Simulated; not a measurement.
**SrFeO₃: hydrostatic pressure series**

Level of theory: DFT PBE+U, scalar-relativistic, plane waves, PAW. Settings: 420 eV cutoff, 10×10×10 k-mesh, Gaussian smearing of 0.10 eV, collinear spin, U_eff Fe 5.3 eV on d shells.

Reference structure (relaxed):

```yaml
crystal:
  lattice:
    - [3.91558, 0.00000, 0.00000]
    - [0.00000, 3.91558, 0.00000]
    - [0.00000, 0.00000, 3.91558]
  atoms:
    - { symbol: Sr, position: [0.00000, 0.00000, 0.00000] }
    - { symbol: Fe, position: [0.50000, 0.50000, 0.50000] }
    - { symbol: O, position: [0.00000, 0.50000, 0.50000] }
    - { symbol: O, position: [0.50000, 0.00000, 0.50000] }
    - { symbol: O, position: [0.50000, 0.50000, 0.00000] }
```

Cell and atoms are relaxed at each pressure within the symmetry of the start, at zero temperature, so transitions that lower the symmetry aren't seen. The k-mesh given is that at zero pressure and may differ at others. a, b and c are the lengths of the cell vectors above.

With moments and this functional the run may sit in a state above the lowest one.

```
P (GPa) V (Å³/atom) V/V0  a (Å) b (Å) c (Å)
     -3        12.30  1.024  3.947  3.947  3.947
      0        12.01  1.000  3.916  3.916  3.916
      3        11.75  0.979  3.887  3.887  3.887
      8        11.36  0.947  3.845  3.845  3.845
     15        10.92  0.909  3.794  3.794  3.794
     30        10.23  0.852  3.712  3.712  3.712
     60         9.31  0.776  3.598  3.598  3.598
```

Q: What bulk modulus and pressure derivative fit these points?

A: A third-order Birch–Murnaghan fit gives B0 = 126 GPa and B0' = 4.9.

Symmetry holds off the tilts and polar distortions that many cubic perovskites undergo.

Cost: 7 runs of about 7.6 core-minutes in all, on Arm Neoverse V1 (shared hosts).